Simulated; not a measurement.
## CaCO₃ single point

The input, for the program (plane waves, PAW):

```yaml
crystal:
  lattice:
    - [2.51257534, 1.4506341, 5.73440013]
    - [-2.51257534, 1.4506341, 5.73440013]
    - [0.0, -2.9012682, 5.73440013]
  atoms:
    - { symbol: Ca, position: [0.0, 0.0, 0.0] }
    - { symbol: Ca, position: [0.5, 0.5, 0.5] }
    - { symbol: C, position: [0.25, 0.25, 0.25] }
    - { symbol: C, position: [0.75, 0.75, 0.75] }
    - { symbol: O, position: [0.5068, 0.9932, 0.25] }
    - { symbol: O, position: [0.25, 0.5068, 0.9932] }
    - { symbol: O, position: [0.9932, 0.25, 0.5068] }
    - { symbol: O, position: [0.4932, 0.0068, 0.75] }
    - { symbol: O, position: [0.75, 0.4932, 0.0068] }
    - { symbol: O, position: [0.0068, 0.75, 0.4932] }
  symmetry: { tolerance: 0.0003 }
kpoints:
  mp_grid: { grid: [6, 6, 6], shift: [0, 0, 0] }
  band_path:
    path:
      - [0.5, -0.20932944, 0.20932944]
      - [0.5, 0.0, 0.0]
      - [0.0, 0.0, 0.0]
      - [0.35466472, -0.35466472, 0.0]
    npoints: 17
magnetization:
  spin_polarized: false
scf:
  occupations: { method: fermi_dirac, width: 0.0354 }
  lower_state_search: "off"
  max_iter: 200
hamiltonian:
  pseudopotentials: { kind: paw }
  xc: pbesol
basis:
  ecutwfc: 420
  fft_grid_basis: typed
output:
  forces: true
  stress: true
  eigenvalues: true
  bader: true
  populations: true
  elf: true
  write_potential: true
  volumetric_format: npy
  dos:
    e_range: [-12, 8]
    de: 0.05
    projected: { site_lists: { C: [C], Ca: [Ca], O: [O] } }
checkpoint:
  read: saved_state
```

The run starts from an earlier solution of this cell. 

Parts of the output:

```
Warning: crystal.lattice misses the space group found at crystal.symmetry.tolerance 3.0e-4 in a digit that the deck types, which is why this is a warning: making the lattice exact moves one of its numbers by a whole unit of that number's last typed decimal, or more. The operation that it misses by the most changes a squared length by the fraction 2.33e-6.
Pseudopotentials: kind: paw
Pseudopotential: Ca, paw, valence charge 10, recommended cutoff 420 eV (normal), Ca.paw
Pseudopotential: C, paw, valence charge 4, recommended cutoff 420 eV (normal), C.paw
Pseudopotential: O, paw, valence charge 6, recommended cutoff 420 eV (normal), O.paw
Functional definition: PBEsol
  exchange = pbesol_x
  correlation = pbesol_c
Crystal: 10 atoms, lattice volume = 125.405 Å³
Basis set: ecut = 420 eV, 2431 PW (Γ), exchange–correlation on 90×90×90 points (8 copies of the dense FFT grid, shifted against one another)
Bands: 42, of which v1, the nominal top of the filled ones, is band 32 counted from 1 (31 counted from 0)
Symmetry: 12 space group operations
Space group: R-3c (ITA 167), of the structure as read, at distance tolerance 1.5e-3 Å
k-points: 32 of 216
Initial density: read from a saved state, or passed on in memory by an earlier SCF of this step, an earlier step, the calling program or the single point that the run made first
Functional: x = pbesol(κ = 0.804, μ = 0.1235), c = pbesol(β = 0.046)
SCF iter   1: F=—  Δρ=8.19e-4  dr2=2.32e-4
SCF iter   2: F=—  Δρ=4.10e-4  dr2=4.40e-5
SCF iter   3: F=—  Δρ=1.09e-4  dr2=6.72e-6
SCF iter   4: F=—  Δρ=2.51e-5  dr2=8.86e-7
SCF iter   5: F=-7453.9839 eV  Δρ=1.15e-5  dr2=4.82e-8
Free energy (F): -7453.9839 eV
Harris-Foulkes:  -7453.9839 eV  (|F-HF|=4.44e-7)
Internal energy: -7453.9839 eV  (E = F + TS)
E sigma→0 (E₀):  -7453.9839 eV
Fermi energy:    6.9833 eV
--- Per-component energies (eV) ---
  E_band       = -458.2846
  E_kinetic    = 1788.6620
  E_local      = -4174.9239  (includes V_loc(G=0)·N_el)
  E_nonlocal   = 473.8952
  E_hartree    = 1415.6795
  E_xc         = -801.8954
  E_vxc        = -1016.9489  (∫ρ·V_xc dr)
  E_paw        = -2780.8074  (= ΣΔE_a)
  E_vpaw       = -360.3398  (= ΣTr[D̂ρ^β])
  E_aug_tail   = 0.0149  (compensation charges beyond the density's cutoff)
  E_ewald      = -3375.1002
  E_core_change = 0.4915  (= ΣΔE_core)
  E_smearing   =  0.0000  (= −TS)
--- Forces (eV/Å), atoms counted from 1 ---
  atom   1  Ca     0.0000     0.0000     0.0000
  atom   2  Ca     0.0000     0.0000     0.0000
  atom   3  C      0.0000     0.0000     0.0000
  atom   4  C      0.0000     0.0000     0.0000
  atom   5  O      0.1418     0.0000     0.0000
  atom   6  O     -0.0709     0.1228     0.0000
  atom   7  O     -0.0709    -0.1228     0.0000
  atom   8  O     -0.1418     0.0000     0.0000
  atom   9  O      0.0709    -0.1228     0.0000
  atom  10  O      0.0709     0.1228     0.0000
--- Stress (GPa, compression-positive) ---
       -1.6917       0.0000       0.0000
        0.0000      -1.6917       0.0000
        0.0000       0.0000      -2.2874
  P = ⅓ Tr σ = -1.8902 GPa (-18.902 kbar)
--- Löwdin populations: 10 sites ---
  site symbol       q [e]
     0     Ca      8.2874
     1     Ca      8.2874
     2      C      3.3147
     3      C      3.3147
     4      O      6.6712
     5      O      6.6712
     6      O      6.6712
     7      O      6.6712
     8      O      6.6712
     9      O      6.6712
  spilling = 0.0120 (of n_electrons = 64.0000)
```

Total energies depend on the potentials used, so only differences within one code and one set of settings carry meaning.

Origin: a database entry at a rescaled volume.

Time and hardware: the run behind this (10 atoms in its input) took 69 s of wall time on one thread (processor not recorded). The program was a development build.
